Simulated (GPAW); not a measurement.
A run of GPAW 26.7.0 is set up as follows.

Contents of run.py:

```python
from ase import Atoms
from ase.eos import EquationOfState
from ase.io import Trajectory
from ase.units import GPa
from gpaw import GPAW, PW

atoms = Atoms(['Hf'],
              cell=[[-1.805, 1.805, 1.805],
                    [1.805, -1.805, 1.805],
                    [1.805, 1.805, -1.805]],
              scaled_positions=[[0.0, 0.0, 0.0]],
              pbc=True)

traj = Trajectory('eos.traj', 'w')
volumes, energies = [], []
for x in [0.94, 0.96, 0.98, 1.0, 1.02, 1.04, 1.06]:
    a = atoms.copy()
    a.set_cell(atoms.cell * x**(1 / 3), scale_atoms=True)
    calc = GPAW(mode=PW(600),
                xc='LDA',
                kpts={'size': (10, 10, 10), 'gamma': True},
                occupations={'name': 'fermi-dirac', 'width': 0.05},
                nbands=14,
                convergence={'density': 1e-05, 'energy': 1e-05},
                maxiter=150,
                txt=f'eos-{x:.2f}.txt')
    a.calc = calc
    energies.append(a.get_potential_energy(force_consistent=True))
    volumes.append(a.get_volume())
    p = -a.get_stress()[:3].mean() / GPa
    calc.write(f'eos-{x:.2f}.gpw')
    traj.write(a)
    print(f'{x:.2f} {volumes[-1]:10.4f} A^3 {energies[-1]:14.6f} eV {p:9.3f} GPa', flush=True)

v0, e0, B = EquationOfState(volumes, energies, eos='birchmurnaghan').fit()
print(f'V0 = {v0:.4f} A^3, E0 = {e0:.6f} eV, B0 = {B / GPa:.2f} GPa')
```

Potentials or basis: the program's PAW data sets (release 1.2.1) made for this functional, pw.

Run with:

```bash
$ OMP_NUM_THREADS=1 python run.py
```

Estimate the equilibrium volume.

20.59 Å³/atom (rough: see the caveat).

Predict the bulk modulus.

117 GPa (rough).

Energy against volume, from the lowest point:
```tsv
volume (Å³/atom)	energy (meV/atom)
22.112	0.00
22.582	24.42
23.052	53.92
23.523	88.03
23.993	126.31
24.464	168.33
24.934	213.72
```

Caveat: the minimum lies near or beyond the end of the volumes run. Spin-orbit coupling is left out, which matters for the levels of Hf.

The LDA equation of state behind this took 51 s of wall time on one thread of Arm Neoverse V2. The host was shared with other jobs, which can slow a run.
